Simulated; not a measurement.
## BiBrO: enthalpy under pressure, worked through

Method: DFT PBEsol, scalar-relativistic, plane waves, PAW. Run with 420 eV cutoff, 8×8×4 k-mesh, Gaussian smearing of 0.02 eV, no spin polarisation.

The relaxed crystal:

```xyz
6
Lattice="3.9061 0.0000 0.0000 0.0000 3.9061 0.0000 0.0000 0.0000 8.2838" Properties=species:S:1:pos:R:3 pbc="T T T"
Bi    0.0000    1.9530    1.2537
Bi    1.9530    0.0000    7.0301
Br    0.0000    1.9530    5.4860
Br    1.9530    0.0000    2.7977
O     0.0000    0.0000    0.0000
O     1.9530    1.9530    0.0000
```

Cell and atoms were relaxed at each target pressure within the start's symmetry (P4/nmm), at zero temperature; other phases can be more stable under pressure. H = E + PV with P the target; E is the free energy at the smearing used, whose derivative the pressure is, per atom and counted from zero pressure.

Spin-orbit coupling is left out, which matters for the bands and energies of heavy elements.

| P (GPa) | V (Å³/atom) | E − E0 (meV) | H − H0 (meV) |
| --- | --- | --- | --- |
| 0 | 21.065 | 0.0 | 0.0 |
| 3 | 19.239 | 13.8 | 374.0 |
| 8 | 18.059 | 52.7 | 954.5 |
| 15 | 17.023 | 125.6 | 1719.4 |
| 30 | 15.579 | 323.1 | 3240.2 |
| 60 | 13.843 | 795.8 | 5979.8 |

Question: Thermodynamics gives dH/dP = V along a relaxed path. Integrate V over P by the trapezoid rule and compare with the computed enthalpies.

Answer: With 1 eV/Å³ = 160.22 GPa, each step adds the mean volume times ΔP / 160.22:
```
P (GPa)  ∫V dP (meV) H − H0 (meV) difference (meV)
      3        377.3         374.0               3.3
      8        959.3         954.5               4.9
     15       1725.7        1719.4               6.3
     30       3251.9        3240.2              11.7
     60       6006.4        5979.8              26.6
```

V(P) curves upward, so the trapezoid rule runs high; integrating a smooth curve through the same points (P as a polynomial of degree 4 in ln V) puts that excess at about 27.9 meV at 60 GPa, against the 26.6 meV found.

Question: At 60 GPa, how much of the enthalpy change is stored energy and how much is the PV term?

Answer: E rises by 796 meV/atom and PV is 60 × 13.843 / 160.22 = 5184 meV/atom, so PV makes 87 % of ΔH. So between rival structures at high pressure a small difference in volume can outweigh the difference in energy: 1 % of this volume is worth 51.8 meV/atom at this pressure.

Question: What bulk modulus do the lowest pressures give, and how is the compression shared among the axes?

Answer: From the pressures that the runs reached, 0.00 GPa (21.065 Å³) and 3.05 GPa (19.239 Å³), B = −ΔP/Δln V = 3.05 / 0.0907 = 34 GPa, a mean over that range. The linear compressibilities −Δln(length)/ΔP are 0.89 along a, 0.89 along b, 28.03 along c (in TPa⁻¹). With fixed angles they add up to 1/B: 29.80 against 29.80. Softest: c, at 94 % of the volume change per axis.

Question: The gap is 2.118 eV at 0.00 GPa and 2.047 eV at 3.05 GPa. What pressure coefficient and volume deformation potential follow?

Answer: dE_g/dP = -23.2 meV/GPa, and a_V = dE_g/d ln V = −B dE_g/dP = 0.78 eV. A gap that closes or barely moves under pressure is usual where the conduction edge lies away from the zone centre, has d character, or where the bands broaden faster than they shift. If the edges move to other points of the zone within the range, this is a mean of two slopes. Gaps are Kohn–Sham gaps over the whole zone.

Timing: 11 of the runs behind this (inputs of 6 atoms) took 20 to 95 s of wall time each (median 35 s), on 1 to 4 threads of Arm Neoverse V2 or Intel Xeon Platinum 8259CL (Skylake/Cascade Lake). For example: PBEsol cell relaxation, 30 s on 4 threads. Launch command of the longest: `dft run input.yaml --threads 1 --pin off --max-ram 2560MiB --backend cpu --events-out ev --progress --plain --runs-dir out`. The hosts were shared, and the program was a development build.
